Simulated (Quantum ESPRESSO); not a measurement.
CSO:

```xyz
3
Lattice="3.2940 1.9018 2.0235 -3.2940 1.9018 2.0235 0.0000 -3.8036 2.0235" Properties=species:S:1:pos:R:3 pbc="T T T"
S     0.0000    0.0000    3.2842
O     0.0000    0.0000    6.0189
C     0.0000    0.0000    4.8425
```

The cell comes from a database or a generator and needn't be the stable form of this composition.

* Program: Quantum ESPRESSO 7.5
* Task: phonons
* Functional: WC
* Potentials or basis: PseudoDojo 0.4.1 SR PBE standard
* Cutoff: 1143 eV
* Density cutoff: 4572 eV
* k mesh: 4 × 4 × 4, shifted
* Occupations: fermi-dirac, width 0.05 eV
* Spin: no spin polarisation
* Mixing beta: 0.5
* Most SCF iterations: 120
* SCF threshold: 6e-10 Ry

The cell and the atoms were relaxed first, to 28.60 Å³/atom (a = 4.499 Å, b = 4.499 Å, c = 4.499 Å, α = 100.52°, β = 100.52°, γ = 100.52°), and the response was taken there.

```xyz
3
Lattice="3.4595 1.9973 2.0694 -3.4595 1.9973 2.0694 0.0000 -3.9947 2.0694" Properties=species:S:1:pos:R:3 pbc="T T T"
S     0.0000    0.0000    3.3916
O     0.0000    0.0000    6.1201
C     0.0000    0.0000    4.9546
```

The first run showed a gap, so the response started from a second, tighter run with fixed occupations.

Q: Where do the zone-centre optical modes lie?

A: E at 51 cm⁻¹ (IR and Raman); E at 509 cm⁻¹ (IR and Raman); A1 at 872 cm⁻¹ (IR and Raman); A1 at 2037 cm⁻¹ (IR and Raman). Polar modes are given without the macroscopic field (transverse values).

Optical modes at Γ, degenerate ones joined, polar ones without the macroscopic field:
```
cm⁻¹  components  symmetry     active in  IR intensity, summed ((D/Å)²/amu)
  51           2         E  IR and Raman                               0.04
 509           2         E  IR and Raman                               0.09
 872           1        A1  IR and Raman                               0.13
2037           1        A1  IR and Raman                              26.42
```

Zone-centre frequencies without and with the macroscopic field along z (cm⁻¹):
|  | optical modes in rising order |
| --- | --- |
| without | 51 51 509 509 872 2037 |
| with the field | 51 51 509 509 872 2100 |

Born effective charge tensors (e):
atom 1, S
```
 0.04  0.00  0.00
 0.00  0.04  0.00
 0.00  0.00 -0.96
```
atom 2, O
```
-0.16  0.00  0.00
 0.00 -0.16  0.00
 0.00  0.00 -2.18
```
atom 3, C
```
0.11 0.00 0.00
0.00 0.11 0.00
0.00 0.00 3.14
```

Electronic dielectric tensor:
```
1.74 0.00 0.00
0.00 1.74 0.00
0.00 0.00 2.53
```

Static dielectric tensor, electrons and zone-centre modes:
```
1.92 0.00 0.00
0.00 1.92 0.00
0.00 0.00 2.69
```

Caveat: the potentials were made for another functional, which shifts forces and pressure.

Time and hardware: the WC phonon run behind this took 90 s (wall time) on 4 MPI ranks of AMD EPYC 9R45 (Zen 5). The host was shared with other jobs, which can slow a run.
